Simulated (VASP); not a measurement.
# RbScS2 (R-3m) in VASP: notebook, part 2 of 2

VASP 6.6.1.

## Step 3: Single point, PBEsol

Contents of INCAR:

```
SYSTEM = RbScS2
ALGO = Fast
EDIFF = 1E-6
ENCUT = 520
GGA = PS
ISIF = 2
ISMEAR = 0
LASPH = .TRUE.
LCHARG = .TRUE.
LELF = .TRUE.
LREAL = .FALSE.
LVHAR = .TRUE.
LWAVE = .FALSE.
NBANDS = 24
NELM = 100
PREC = Accurate
SIGMA = 0.05
```

Contents of KPOINTS:

```
k-points
0
G
  9 9 9
  0 0 0
```

Contents of POSCAR:

```
RbScS2
1.0
    1.9149498498      1.1055968112      7.5520000000
   -1.9149498498      1.1055968112      7.5520000000
    0.0000000000     -2.2111936225      7.5520000000
Rb Sc S
1 1 2
Direct
    0.0000000000      0.0000000000      0.0000000000
    0.5000000000      0.5000000000      0.5000000000
    0.2281100000      0.2281100000      0.2281100000
    0.7718900000      0.7718900000      0.7718900000
```

Potentials or basis: VASP PAW PBE potentials, release 64 (Rb_sv, Sc_sv, S).

Run with:

```
$ cat potpaw_PBE.64/Rb_sv/POTCAR potpaw_PBE.64/Sc_sv/POTCAR potpaw_PBE.64/S/POTCAR > POTCAR
$ mpirun -np 1 vasp_std > vasp.out
```

OUTCAR:

```text
SYSTEM = RbScS2
   EDIFF = 1E-6
   ENCUT = 520
   GGA = PS
   ISIF = 2
   ISMEAR = 0
   LASPH = .TRUE.
   LREAL = .FALSE.
   NELM = 100
   PREC = Accurate

 ion  position               nearest neighbor table
   1  0.000  0.000  0.000-   4 3.25   3 3.25   4 3.25   4 3.25   3 3.25   3 3.25   2 4.38   2 4.38
                             2 4.38   2 4.38   2 4.38   2 4.38
   2  0.500  0.500  0.500-   3 2.61   4 2.61   3 2.61   3 2.61   4 2.61   4 2.61   1 4.38   1 4.38
                             1 4.38   1 4.38   1 4.38   1 4.38
   3  0.228  0.228  0.228-   2 2.61   2 2.61   2 2.61   1 3.25   1 3.25   1 3.25
   4  0.772  0.772  0.772-   2 2.61   2 2.61   2 2.61   1 3.25   1 3.25   1 3.25

  LATTYP: Found a trigonal (rhomboedric) cell.
 ALAT       =     7.8690584720
 COS(alpha) =     0.8815597650

  Lattice vectors:

 A1 = (   1.9149498498,   1.1055968112,   7.5520000000)
 A2 = (  -1.9149498498,   1.1055968112,   7.5520000000)
 A3 = (   0.0000000000,  -2.2111936225,   7.5520000000)

Analysis of symmetry for initial positions (statically):
=====================================================================
 Subroutine PRICEL returns:
 Original cell was already a primitive cell.

[... 176 lines left out ...]

 val. band max:        2.6130846199   @ k =   0.0000   0.0000   0.0000
 cond. band min:       4.2729631900   @ k =  -0.4444  -0.4444   0.1111
 fundamental gap:      1.6598785700
 Fermi energy:         2.8571274300

 k-point     1 :       0.0000    0.0000    0.0000
  band No.  band energies     occupation
      1     -46.1732      2.00000
      2     -24.8981      2.00000
      3     -24.8289      2.00000
      4     -24.8289      2.00000
      5     -23.6446      2.00000
      6      -9.3420      2.00000
[... 637 lines left out ...]
     23       8.2082      0.00000
     24       8.8335      0.00000

 [... further k-points ...]

------------------------ aborting loop because EDIFF is reached ----------------------------------------

  FORCE on cell =-STRESS in cart. coord.  units (eV):
  Direction    XX          YY          ZZ          XY          YZ          ZX
  --------------------------------------------------------------------------------------
  -------------------------------------------------------------------------------------
  Total       -0.5672780     -0.5672780     -0.7115712      0.0000000      0.0000000      0.0000000
  in kB       -9.4741257     -9.4741257    -11.8839699      0.0000000      0.0000000      0.0000000
  external PRESSURE =     -10.2774071 kB  Pullay stress =       0.0000000 kB

 VOLUME and BASIS-vectors are now :
 -----------------------------------------------------------------------------
  energy-cutoff  :      520.00
  volume of cell :       95.93
      direct lattice vectors                 reciprocal lattice vectors
     1.914949850  1.105596811  7.552000000     0.261103444  0.150748143  0.044138418
    -1.914949850  1.105596811  7.552000000    -0.261103444  0.150748143  0.044138418
     0.000000000 -2.211193623  7.552000000     0.000000000 -0.301496287  0.044138418

 POSITION                                       TOTAL-FORCE (eV/Angst)
 -----------------------------------------------------------------------------------
      0.00000      0.00000      0.00000        -0.000000      0.000000      0.000000
      0.00000     -0.00000     11.32800         0.000000      0.000000      0.000000
      0.00000     -0.00000      5.16806        -0.000000      0.000000     -0.060967
      0.00000     -0.00000     17.48794        -0.000000     -0.000000      0.060967
 -----------------------------------------------------------------------------------
    total drift:                               -0.000000     -0.000000     -0.000000

  FREE ENERGIE OF THE ION-ELECTRON SYSTEM (eV)
  ---------------------------------------------------
  free  energy   TOTEN  =       -23.4344082105 eV

  energy  without entropy=      -23.4344082105  energy(sigma->0) =      -23.43440821
```

OSZICAR:

```text
N       E                     dE             d eps       ncg     rms          rms(c)
DAV:   1     0.319073682389E+03    0.31907E+03   -0.14487E+04  4080   0.126E+03
DAV:   2     0.462475824106E+01   -0.31445E+03   -0.29891E+03  4456   0.355E+02
DAV:   3    -0.252008463567E+02   -0.29826E+02   -0.28522E+02  6232   0.106E+02
[... 22 lines left out ...]
RMM:  26    -0.234344040501E+02   -0.94950E-06   -0.22173E-05  4921   0.195E-02    0.335E-03
RMM:  27    -0.234344051767E+02   -0.11266E-05   -0.17620E-05  4788   0.160E-02    0.223E-03
RMM:  28    -0.234344064698E+02   -0.12931E-05   -0.13509E-05  4513   0.141E-02    0.186E-03
RMM:  29    -0.234344074715E+02   -0.10017E-05   -0.10042E-05  4114   0.103E-02    0.183E-03
RMM:  30    -0.234344082105E+02   -0.73897E-06   -0.82118E-06  3929   0.978E-03
   1 F= -.23434408E+02 E0= -.23434408E+02  d E =-.425753E-14
```

stdout:

```text
POSCAR found type information on POSCAR RbScS
 POSCAR found :  3 types and       4 ions
 scaLAPACK will be used
 -----------------------------------------------------------------------------
|                                                                             |
|                                                                             |
|     You enforced a specific xc type in the INCAR file but a different       |
|     I HOPE YOU KNOW WHAT YOU ARE DOING!                                     |
|                                                                             |
 -----------------------------------------------------------------------------

 LDA part: xc-table for (Slater+PW92), standard interpolation
 POSCAR, INCAR and KPOINTS ok, starting setup
 FFT: planning ... GRIDC
 FFT: planning ... GRID_SOFT
 FFT: planning ... GRID
 WAVECAR not read
 entering main loop
WARNING in EDDRMM: call to ZHEGV failed, returncode =   6  3     16
WARNING in EDDRMM: call to ZHEGV failed, returncode =   8  4     13
WARNING in EDDRMM: call to ZHEGV failed, returncode =   8  4     14
WARNING in EDDRMM: call to ZHEGV failed, returncode =   6  3     16
WARNING in EDDRMM: call to ZHEGV failed, returncode =   8  4     17
WARNING in EDDRMM: call to ZHEGV failed, returncode =   6  3     19
WARNING in EDDRMM: call to ZHEGV failed, returncode =   6  3     11
WARNING in EDDRMM: call to ZHEGV failed, returncode =   6  3     19
```

Run time: 30 min. Hardware: 1 thread of Intel Xeon Platinum 8259CL at 2.50GHz (Skylake/Cascade Lake), shared host; peak memory 0.61 GiB.

What came out:

* Free energy: -23.4344 eV
* Pressure: -1.0 GPa
* Largest force: 0.061 eV/Å
* Band gap on the k mesh: 1.66 eV, indirect (least direct gap 2.42 eV)

Forces on the atoms (eV/Å):
```
Rb   0.000  0.000  0.000
Sc   0.000  0.000  0.000
S    0.000  0.000 -0.061
S    0.000  0.000  0.061
```

Caveat: the PAW data sets were made with another functional, which shifts forces and pressure a little; an odd mesh through Γ misses points on the zone boundary, where band edges often lie.
